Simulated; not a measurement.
Compressing MgCu2: a fit and a missing row

MgCu2, Fd-3m, a = 6.935 Å. The structure is a COD entry; whether it is the stable form wasn't checked. The program: PBEsol, PAW, 420 eV, Γ-centred 10×10×10 mesh on 6 atoms, Gaussian smearing 0.10 eV; no spin polarisation. Symmetry fixes shape and atoms, so the cell is only scaled; pressure is positive in compression.

| V (Å³/atom) | P (GPa) |
| --- | --- |
| 13.065 | 7.52 |
| 13.482 | ? |
| 13.899 | 0.01 |
| 14.316 | -2.89 |
| 14.733 | -5.35 |

**Question.** Take V0 = 13.899 Å³/atom, count pressures from its P0 = 0.01 GPa, fit the third-order Birch–Murnaghan form to the other rows, and predict the missing pressure.

**Answer.** With the Eulerian strain f = ½[(V0/V)^(2/3) − 1] and y = (P − P0)/[3f(1 + 2f)^(5/2)], the form is the line y = B0 + 1.5 B0 (B0′ − 4) f. Rows (f, y): 0.02106, 107.2; -0.00976, 104.0; -0.01905, 103.4. Means f = -0.002583, y = 104.87; Σ(Δf)² = 0.0008817, ΣΔfΔy = 0.08554; the slope is their ratio. y = 105.1 + 97.02 f GPa, so B0 = 105.1 GPa and B0′ = 4 + 2 × (97.02)/(3 × 105.1) = 4.62. At V = 13.482, f = 0.01026, y = 106.10 and P = 3.45 GPa. The run gave 3.45 GPa, the same to the digits shown.

Wall time of the runs with 6 atoms in the input, where recorded: PBEsol single point (4 runs), 8.3 to 13 s each; PBEsol cell relaxation, 46 s. They ran on one thread of AMD EPYC 7R43 (Zen 3). This isn't a like-for-like benchmark. The hosts were shared, and the program was a development build.
